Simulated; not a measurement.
Crystal: MgSe.

```
CELL_PARAMETERS angstrom
0.00000 2.96893 2.96893
2.96893 0.00000 2.96893
2.96893 2.96893 0.00000
ATOMIC_POSITIONS crystal
Se 0.75000 0.75000 0.75000
Mg 0.00000 0.00000 0.00000
```

The cell comes from a database or a generator and needn't be the stable form of this composition.

Base run:

* Program: an electronic-structure code
* Functional: PBEsol
* Potentials or basis: all-electron LAPW, scalar-relativistic
* Cutoff: 226 eV
* Density cutoff: 902 eV
* Basis error allowed: 0.001 eV/atom
* k mesh: 8 × 8 × 8
* Occupations: fermi-dirac, width 0.05 eV
* Spin: no spin polarisation

Its results: band gap on the k mesh 2.52 eV, direct; pressure 0.0 GPa.

Problem. The run is repeated on the same cell with these changes: functional from PBEsol to LDA. What comes out?

Solution. Band gap on the k mesh 2.40 eV, direct; pressure -1.6 GPa.

LDA binds more tightly than PBEsol, so the same cell stands under less pressure.

Not every run made on this cell is shown here.

Wall times with 2 atoms in the input: PBEsol band structure, 14 s; LDA band structure, 15 s. They ran on one thread of Intel Xeon at 2.7 GHz. The times give a sense of scale, and aren't a controlled comparison. The hosts were shared with other jobs. The program was a development build.
